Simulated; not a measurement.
**WSe2: short molecular dynamics of a 24-atom cell**

How do the atoms of WSe2 (database structure) move when started on their sites? Runs: r2SCAN, 40 steps of 3 fs under a Nosé-Hoover thermostat at 2200 K; r2SCAN, 30 steps of 3 fs under a Langevin thermostat at 1300 K. The cell is a 2×2×1 supercell of the structure relaxed with r2SCAN+rVV10.

Method: DFT, plane waves, PAW, no spin polarisation.

**1. The system as given**

The cell holds 24 atoms (Se16W8): a = 6.599 Å, b = 6.599 Å, c = 13.151 Å, α = 90.00°, β = 90.00°, γ = 120.00°.

The coordinates stand in the first input below.

**2. Run 1: r2SCAN**

input.yaml reads:

```yaml
crystal:
  lattice:
    - [6.5991847651, -1.0e-10, 0.0]
    - [-3.2995923825, 5.7150616509, 0.0]
    - [0.0, 0.0, 13.1505064054]
  atoms:
    - { symbol: W, position: [0.3333333333, 0.1666666667, 0.2497051232] }
    - { symbol: W, position: [0.1666666667, 0.3333333333, 0.7502948768] }
    - { symbol: Se, position: [0.1666666667, 0.3333333333, 0.3763490147] }
    - { symbol: Se, position: [0.3333333333, 0.1666666667, 0.8769395014] }
    - { symbol: Se, position: [0.1666666667, 0.3333333333, 0.1230604986] }
    - { symbol: Se, position: [0.3333333333, 0.1666666667, 0.6236509853] }
    - { symbol: W, position: [0.3333333333, 0.6666666667, 0.2497051232] }
    - { symbol: W, position: [0.1666666667, 0.8333333333, 0.7502948768] }
    - { symbol: Se, position: [0.1666666667, 0.8333333333, 0.3763490147] }
    - { symbol: Se, position: [0.3333333333, 0.6666666667, 0.8769395014] }
    - { symbol: Se, position: [0.1666666667, 0.8333333333, 0.1230604986] }
    - { symbol: Se, position: [0.3333333333, 0.6666666667, 0.6236509853] }
    - { symbol: W, position: [0.8333333333, 0.1666666667, 0.2497051232] }
    - { symbol: W, position: [0.6666666667, 0.3333333333, 0.7502948768] }
    - { symbol: Se, position: [0.6666666667, 0.3333333333, 0.3763490147] }
    - { symbol: Se, position: [0.8333333333, 0.1666666667, 0.8769395014] }
    - { symbol: Se, position: [0.6666666667, 0.3333333333, 0.1230604986] }
    - { symbol: Se, position: [0.8333333333, 0.1666666667, 0.6236509853] }
    - { symbol: W, position: [0.8333333333, 0.6666666667, 0.2497051232] }
    - { symbol: W, position: [0.6666666667, 0.8333333333, 0.7502948768] }
    - { symbol: Se, position: [0.6666666667, 0.8333333333, 0.3763490147] }
    - { symbol: Se, position: [0.8333333333, 0.6666666667, 0.8769395014] }
    - { symbol: Se, position: [0.6666666667, 0.8333333333, 0.1230604986] }
    - { symbol: Se, position: [0.8333333333, 0.6666666667, 0.6236509853] }
kpoints:
  mp_grid: { grid: [3, 3, 2] }
hamiltonian:
  xc: r2scan
scf:
  occupations: { method: fermi_dirac, width: 0.19 }
md:
  ensemble: nvt_nose_hoover
  temperature: 2200
  timestep: 3.0
  n_steps: 40
  initial_velocities: maxwell_boltzmann
  seed: 1632
```

The run is started by

```bash
$ dft run input.yaml --threads 4 --pin off --max-ram 5529MiB --backend cpu --events-out ev --progress --plain --runs-dir out
```

The log of the run:

```text
Warning: md: disabling space-group detection — thermal motion breaks the input geometry's symmetry, so no spatial operation reduces the k-mesh or symmetrises the density; time reversal is kept, so that k and −k are solved as one point where they differ and the mesh holds both, and exact exchange and, on two spinor components, a DFT+U term hold to it where the run has them: on two components no moment then forms, and a state that bears one, which a typed moment (crystal.atoms[].spin; refused beside efield: under a hybrid functional) reaches, can lie lower, under hf by electronvolts; crystal.symmetry.detect: false (a key that needs symmetry detection or time reversal refuses this as the deck is read) with time_reversal: false beside it drops time reversal too
Warning: RAYON_NUM_THREADS=4 ignored (pool sized by the plan → 4); use --threads N
band count auto-derived: 228 (N_el = 368.0; filled up to band 184; 221 by the electrons, moments and atoms)
Engine: dft, x86_64-unknown-linux-gnu
Pseudopotentials: kind: paw
Pseudopotential: W, paw, valence charge 14, recommended cutoff 500 eV (meta_gga), W.paw
Pseudopotential: Se, paw, valence charge 16, recommended cutoff 500 eV (meta_gga), Se.paw
Functional definition: r2SCAN
  parameter k0 = 0.174
  parameter k1 = 0.065
  parameter a1 = 4.9479
  exchange = r2scan_x(k0 = k0, k1 = k1, a1 = a1)
  correlation = r2scan_c
Crystal: 24 atoms, lattice volume = 495.968 Å³
Basis set: ecut = 500 eV, 12503 PW (Γ), exchange–correlation on 200×200×384 points (64 copies of the dense FFT grid, shifted against one another)
Bands: 228, of which v1, the nominal top of the filled ones, is band 184 counted from 1 (183 counted from 0)
Symmetry: 1 space group operations
k-points: 10 of 18 (time reversal used)
Non-local potential: W, projectors of the file, l = 0: 3, l = 1: 2, l = 2: 2, l = 3: 1
Non-local potential: Se, projectors of the file, l = 0: 2, l = 1: 2, l = 2: 3, l = 3: 1
PAW form: soft (Blöchl's): semilocal exchange-correlation on the pseudo side does not see the compensation charge
PAW frozen core: W, regenerated for the run's functional (the file was generated under x = pbe(κ = 0.804, μ = 0.2195149727645171), c = pbe(β = 0.06672455060314922))
PAW frozen core: Se, regenerated for the run's functional (the file was generated under x = pbe(κ = 0.804, μ = 0.2195149727645171), c = pbe(β = 0.06672455060314922))
PAW one-centre angular grid: W, 590 points (default); XC on 160 Gauss nodes
PAW one-centre angular grid: Se, 590 points (default); XC on 160 Gauss nodes
Initial density: superposition of atomic densities (neutral atoms: chi_scale 0, normalization atom), corrected by the library's trained network
Initial wavefunctions: pseudopotential atomic-orbital guess
Functional: x = r2scan, c = r2scan; τ floored in thin density (d = 2e-4 eV/Å³)
SCF iter   1: F=—  HF=-170842.492441 eV  |F-HF|=—  |Δ(HF+E_count)|=         —  Δρ=5.77e-3  dr2=1.44e-1  dr2_τ=3.50e-1  ethr=1.77e-3  ⟨swp⟩=5.1  Hψ=7901  notcnv=0  defer=4
preconditioner: auto → Resta (q_TF=auto, 2.596 Å⁻¹)  ε∞=5.1  [insulator: Δε(μ)=1.161 eV  Ē_g=9.842 eV  σ=0.190 eV  W_gap=0.90  n_scr=136 (ndim 8)  ℏωp=20.0 eV  f_vac=0.061  D(μ)=0.39/eV (n_scr^D=0)  ε∞_Penn≈5.1]
SCF iter   2: F=—  HF=-170842.982747 eV  |F-HF|=—  |Δ(HF+E_count)|=   4.90e-1  Δρ=3.77e-3  dr2=3.10e-2  dr2_τ=5.32e-3  ethr=3.91e-5  ⟨swp⟩=2.0  Hψ=4466  notcnv=0  defer=4
SCF iter   3: F=—  HF=-170843.014919 eV  |F-HF|=—  |Δ(HF+E_count)|=   3.22e-2  Δρ=1.59e-3  dr2=7.40e-3  dr2_τ=5.75e-4  ethr=8.41e-6  ⟨swp⟩=2.0  Hψ=2803  notcnv=0  defer=4
SCF iter   4: F=—  HF=-170843.021546 eV  |F-HF|=—  |Δ(HF+E_count)|=   6.63e-3  Δρ=2.46e-4  dr2=6.01e-4  dr2_τ=4.31e-5  ethr=2.01e-6  ⟨swp⟩=2.0  Hψ=3259  notcnv=0  defer=4
SCF iter   5: F=—  HF=-170843.021501 eV  |F-HF|=—  |Δ(HF+E_count)|=   4.57e-5  Δρ=8.33e-5  dr2=2.72e-5  dr2_τ=4.00e-6  ethr=1.63e-7  ⟨swp⟩=2.0  Hψ=2628  notcnv=0  defer=4
SCF iter   6: F=—  HF=-170843.021589 eV  |F-HF|=—  |Δ(HF+E_count)|=   8.87e-5  Δρ=3.38e-5  dr2=1.07e-5  dr2_τ=6.47e-7  ethr=7.39e-9  ⟨swp⟩=3.0  Hψ=4533  notcnv=0  defer=4
SCF iter   7: F=—  HF=-170843.021592 eV  |F-HF|=—  |Δ(HF+E_count)|=   2.86e-6  Δρ=2.15e-5  dr2=5.80e-6  dr2_τ=5.30e-7  ethr=2.91e-9  ⟨swp⟩=2.0  Hψ=2803  notcnv=0  defer=4
SCF iter   8: F=—  HF=-170843.021592 eV  |F-HF|=—  |Δ(HF+E_count)|=   1.49e-7  Δρ=7.02e-6  dr2=1.76e-7  dr2_τ=1.51e-8  ethr=1.58e-9  ⟨swp⟩=2.0  Hψ=2644  notcnv=0  defer=4
SCF iter   9: F=-170843.021592 eV  HF=-170843.021592 eV  |F-HF|=3.26e-9  |Δ(HF+E_count)|=   1.93e-7  Δρ=1.09e-6  dr2=6.90e-9  dr2_τ=2.58e-10  ethr=6.52e-12  ⟨swp⟩=3.0  Hψ=8028  notcnv=0
SCF 1 converged in 9 iterations: F = -170843.021592 eV  dr2 = 6.90e-9
md step     0: t =     0.00 fs  T =  2200.0 K  F+E_penalty+E_count = -170843.02159238 eV  E_kin = 6.540556 eV  conserved = -170836.48103643 eV  (9 SCF iters)
[... 14 lines left out ...]
md step     1: t =     3.00 fs  T =  2173.0 K  F+E_penalty+E_count = -170842.94112182 eV  E_kin = 6.460301 eV  conserved = -170836.48083818 eV  (9 SCF iters)
[... 26 lines left out ...]
md step     3: t =     9.00 fs  T =  1965.4 K  F+E_penalty+E_count = -170842.32068554 eV  E_kin = 5.843154 eV  conserved = -170836.47847323 eV  (10 SCF iters)
[... 1 line left out ...]
md step     5: t =    15.00 fs  T =  1603.3 K  F+E_penalty+E_count = -170841.23430471 eV  E_kin = 4.766563 eV  conserved = -170836.47372331 eV  (7 SCF iters)
[... 14 lines left out ...]
md step     7: t =    21.00 fs  T =  1187.5 K  F+E_penalty+E_count = -170839.98057784 eV  E_kin = 3.530553 eV  conserved = -170836.46797168 eV  (5 SCF iters)
[... 2 lines left out ...]
Step cancelled. What follows is not a result of the run: it is the report of the last solve that finished, which converged after 5 SCF iterations.
Free energy (F): -170839.980578 eV
Harris-Foulkes:  -170839.980578 eV  (|F-HF|=1.59e-8)
Internal energy: -170839.861375 eV  (E = F + TS)
E sigma→0 (E₀):  -170839.920976 eV
Entropy (-TS):   -0.119203 eV (-4.967 meV/atom)
Fermi energy:    12.846406 eV
--- Per-component energies (eV) ---
  E_band       = -7201.624116
  E_kinetic    = 5532.559270
  E_local      = -47429.407032  (includes V_loc(G=0)·N_el)
  E_nonlocal   = -9504.698321
  E_hartree    = 22778.763148
  E_xc         = -3575.119804
  E_vxc        = -3784.910421  (∫ρ·V_xc dr)
  E_paw        = -99550.162210  (= ΣΔE_a)
  E_vpaw       = 2236.951802  (= ΣTr[D̂ρ^β])
  E_aug_tail   = -0.003740  (compensation charges beyond the density's cutoff)
  E_vtau       = 190.361299  (kinetic-family band-sum trace: ∫τ·v_τ [+ j·A + Jᵃ·Aᵃ] dr)
  E_ewald      = -39058.852770
  E_core_change = -32.939914  (= ΣΔE_core)
  E_smearing   = -0.119203  (= −TS)
  E_closure    = -0.000000  (closes the sum)
  Σ components = -170839.980578   (vs F -170839.980578, Δ=0.00e0)
--- Forces (eV/Å), atoms counted from 1 ---
  atom   1  W      2.43269599     1.39069050    -0.82287649
  atom   2  W      2.93030143    -0.47403074    -2.44688053
  atom   3  Se    -0.74960891    -1.79535923     1.82157037
  atom   4  Se     0.34084137    -1.13590160    -0.23219026
  atom   5  Se    -1.31042096    -0.74158019    -0.64607136
  atom   6  Se     0.03500745    -1.14124402     0.24168052
  atom   7  W      0.03282551     2.41129124    -0.68138293
  atom   8  W      0.93253527    -0.42602505    -0.80331062
  atom   9  Se    -0.21595957    -1.61897354     0.16745585
  atom  10  Se     0.38083131     2.57434851     0.06577687
  atom  11  Se    -0.88835974     0.04334342    -0.83698674
  atom  12  Se     0.14859441     2.63757032     0.37460737
  atom  13  W      0.81064961     0.15858160    -0.35819499
  atom  14  W      0.48930505    -0.42583790    -1.55290572
  atom  15  Se    -0.43119881     0.23863620    -0.69353360
  atom  16  Se    -2.12290261    -2.25432578     4.34904798
  atom  17  Se    -1.12360331    -0.39239421     0.99738917
  atom  18  Se    -0.37582567    -1.60065415     1.68893181
  atom  19  W      0.02805227     0.34662794     0.95348865
  atom  20  W     -0.81001719     0.24192636    -0.65119596
  atom  21  Se     1.27339028     0.49005627    -0.79273069
  atom  22  Se    -0.71812503     0.04364942     1.31303933
  atom  23  Se     0.09386781    -0.50695844     0.70191525
  atom  24  Se    -1.18288994     1.93657051    -2.15663321
  max |Σ_I F_I| component: 1.40e-5 eV/Å
End of that report.
Error: SIGTERM received: cancelled by the caller after 1 completed SCF iterations
```

Run time: 7.6 min. Hardware: 4 threads of Intel Xeon Platinum 8259CL at 2.50GHz (Skylake/Cascade Lake), shared host.

**3. The trajectory**

The run was stopped at its time limit after 7 steps, short of the number asked for. What follows covers the steps that were done.

The trajectory, step by step (energies from step 0); msd is the mean square displacement from the start, the centre of mass held:

```csv
time (fs),T (K),potential energy change (meV/atom),conserved energy change (meV/atom),msd Se (Å²),msd W (Å²)
0.0,2200,0.0,0.00,0.000,0.000
3.0,2173,3.4,0.01,0.001,0.000
6.0,2093,13.3,0.04,0.003,0.001
9.0,1965,29.2,0.11,0.006,0.002
12.0,1798,50.1,0.20,0.010,0.003
15.0,1603,74.5,0.30,0.016,0.004
18.0,1395,100.6,0.43,0.021,0.006
21.0,1188,126.7,0.54,0.027,0.008
```

time (fs), T (K) and a bar:
```
      0.0       2200 ##############################
      3.0       2173 #############################
      6.0       2093 ###########################
      9.0       1965 #######################
     12.0       1798 ##################
     15.0       1603 ############
     18.0       1395 ######
     21.0       1188
```

**4. Snapshots as a file**

Extended XYZ, with forces in eV/Å:

```xyz
24
Lattice="6.599 0.000 0.000 -3.300 5.715 0.000 0.000 0.000 13.151" Properties=species:S:1:pos:R:3:forces:R:3 pbc="T T T" time_fs=6.0 T=2093 dE=0.3189
W     1.636    0.941    3.297    0.879    0.503   -0.343
W    -0.032    1.916    9.857    0.749   -0.252   -0.709
Se    0.010    1.933    4.930   -0.243   -0.506    0.505
Se    1.620    0.999   11.553    0.094   -0.368   -0.061
Se    0.039    1.915    1.631   -0.436   -0.274   -0.140
Se    1.640    0.989    8.200   -0.008   -0.385    0.148
W     0.006    3.791    3.294   -0.001    0.751   -0.157
W    -1.637    4.790    9.883    0.363   -0.132   -0.327
Se   -1.658    4.794    4.957   -0.074   -0.516   -0.028
Se   -0.008    3.756   11.535    0.176    0.830   -0.049
Se   -1.623    4.756    1.645   -0.262    0.003   -0.230
Se   -0.005    3.759    8.176    0.004    0.839    0.279
W     4.945    0.947    3.295    0.286    0.043   -0.125
W     3.279    1.902    9.889    0.267   -0.121   -0.653
Se    3.307    1.901    4.964   -0.145    0.084   -0.267
Se    4.970    0.965   11.443   -0.525   -0.561    1.236
Se    3.341    1.915    1.597   -0.438   -0.184    0.435
Se    4.941    0.986    8.139   -0.188   -0.584    0.716
W     3.294    3.805    3.277   -0.030    0.133    0.364
W     1.657    4.743    9.846   -0.342    0.139   -0.352
Se    1.616    4.746    4.977    0.437    0.136   -0.328
Se    3.319    3.823   11.512   -0.210    0.026    0.420
Se    1.650    4.778    1.607    0.018   -0.169    0.279
Se    3.354    3.769    8.255   -0.373    0.568   -0.613
24
Lattice="6.599 0.000 0.000 -3.300 5.715 0.000 0.000 0.000 13.151" Properties=species:S:1:pos:R:3:forces:R:3 pbc="T T T" time_fs=12.0 T=1798 dE=1.2018
W     1.624    0.931    3.309    1.630    0.932   -0.599
W    -0.062    1.927    9.847    1.660   -0.404   -1.520
Se    0.019    1.958    4.913   -0.479   -1.053    1.080
Se    1.591    1.045   11.573    0.189   -0.708   -0.105
Se    0.077    1.924    1.644   -0.834   -0.508   -0.353
Se    1.631    1.024    8.199   -0.007   -0.728    0.229
W     0.011    3.773    3.303    0.011    1.500   -0.367
W    -1.623    4.816    9.899    0.666   -0.257   -0.580
Se   -1.667    4.822    4.964   -0.145   -1.012    0.035
Se   -0.015    3.705   11.538    0.298    1.624   -0.003
Se   -1.598    4.748    1.670   -0.526    0.010   -0.491
Se   -0.009    3.711    8.151    0.045    1.636    0.403
W     4.940    0.941    3.307    0.534    0.089   -0.233
W     3.258    1.898    9.910    0.418   -0.252   -1.156
Se    3.314    1.897    4.978   -0.277    0.158   -0.472
Se    4.989    0.975   11.359   -1.180   -1.251    2.611
Se    3.380    1.924    1.577   -0.774   -0.303    0.727
Se    4.932    1.018    8.080   -0.309   -1.065    1.220
W     3.288    3.800    3.270   -0.029    0.236    0.655
W     1.664    4.724    9.825   -0.598    0.199   -0.577
Se    1.584    4.729    5.003    0.822    0.281   -0.563
Se    3.338    3.836   11.494   -0.430    0.046    0.856
Se    1.651    4.792    1.597    0.046   -0.321    0.485
Se    3.407    3.730    8.305   -0.731    1.152   -1.280
24
Lattice="6.599 0.000 0.000 -3.300 5.715 0.000 0.000 0.000 13.151" Properties=species:S:1:pos:R:3:forces:R:3 pbc="T T T" time_fs=15.0 T=1603 dE=1.7873
W     1.618    0.926    3.314    1.944    1.112   -0.695
W    -0.076    1.932    9.840    2.129   -0.440   -1.903
Se    0.023    1.969    4.906   -0.584   -1.322    1.357
Se    1.577    1.066   11.583    0.238   -0.863   -0.138
Se    0.094    1.928    1.650   -1.011   -0.604   -0.460
Se    1.626    1.041    8.198    0.000   -0.880    0.249
W     0.014    3.764    3.308    0.019    1.846   -0.480
W    -1.616    4.829    9.906    0.784   -0.316   -0.675
Se   -1.672    4.835    4.968   -0.176   -1.238    0.080
Se   -0.018    3.682   11.540    0.338    1.983    0.028
Se   -1.586    4.745    1.683   -0.653    0.017   -0.615
Se   -0.011    3.690    8.139    0.076    2.002    0.418
W     4.939    0.938    3.312    0.639    0.113   -0.280
W     3.249    1.896    9.920    0.457   -0.318   -1.336
Se    3.318    1.896    4.984   -0.335    0.189   -0.559
Se    4.997    0.978   11.321   -1.526   -1.613    3.270
Se    3.399    1.927    1.569   -0.909   -0.343    0.837
Se    4.927    1.032    8.052   -0.346   -1.268    1.409
W     3.285    3.797    3.268   -0.017    0.278    0.772
W     1.667    4.715    9.814   -0.691    0.215   -0.637
Se    1.569    4.721    5.016    0.990    0.353   -0.655
Se    3.347    3.843   11.486   -0.535    0.051    1.043
Se    1.652    4.799    1.593    0.063   -0.389    0.570
Se    3.432    3.712    8.329   -0.896    1.435   -1.601
24
Lattice="6.599 0.000 0.000 -3.300 5.715 0.000 0.000 0.000 13.151" Properties=species:S:1:pos:R:3:forces:R:3 pbc="T T T" time_fs=21.0 T=1188 dE=3.0410
W     1.611    0.919    3.325    2.433    1.391   -0.823
W    -0.101    1.941    9.825    2.930   -0.474   -2.447
Se    0.028    1.987    4.897   -0.750   -1.795    1.822
Se    1.550    1.107   11.603    0.341   -1.136   -0.232
Se    0.126    1.933    1.660   -1.310   -0.742   -0.646
Se    1.617    1.070    8.199    0.035   -1.141    0.242
W     0.020    3.751    3.317    0.033    2.411   -0.681
W    -1.600    4.855    9.920    0.933   -0.426   -0.803
Se   -1.682    4.857    4.976   -0.216   -1.619    0.167
Se   -0.023    3.644   11.543    0.381    2.574    0.066
Se   -1.565    4.738    1.705   -0.888    0.043   -0.837
Se   -0.015    3.654    8.117    0.149    2.638    0.375
W     4.936    0.933    3.323    0.811    0.159   -0.358
W     3.229    1.892    9.937    0.489   -0.426   -1.553
Se    3.323    1.893    4.995   -0.431    0.239   -0.694
Se    5.006    0.978   11.257   -2.123   -2.254    4.349
Se    3.433    1.934    1.554   -1.124   -0.392    0.997
Se    4.916    1.056    8.002   -0.376   -1.601    1.689
W     3.279    3.793    3.263    0.028    0.347    0.953
W     1.672    4.697    9.791   -0.810    0.242   -0.651
Se    1.543    4.707    5.038    1.273    0.490   -0.793
Se    3.362    3.856   11.474   -0.718    0.044    1.313
Se    1.653    4.811    1.586    0.094   -0.507    0.702
Se    3.480    3.681    8.370   -1.183    1.937   -2.157
```

[end of part 1 of 2]
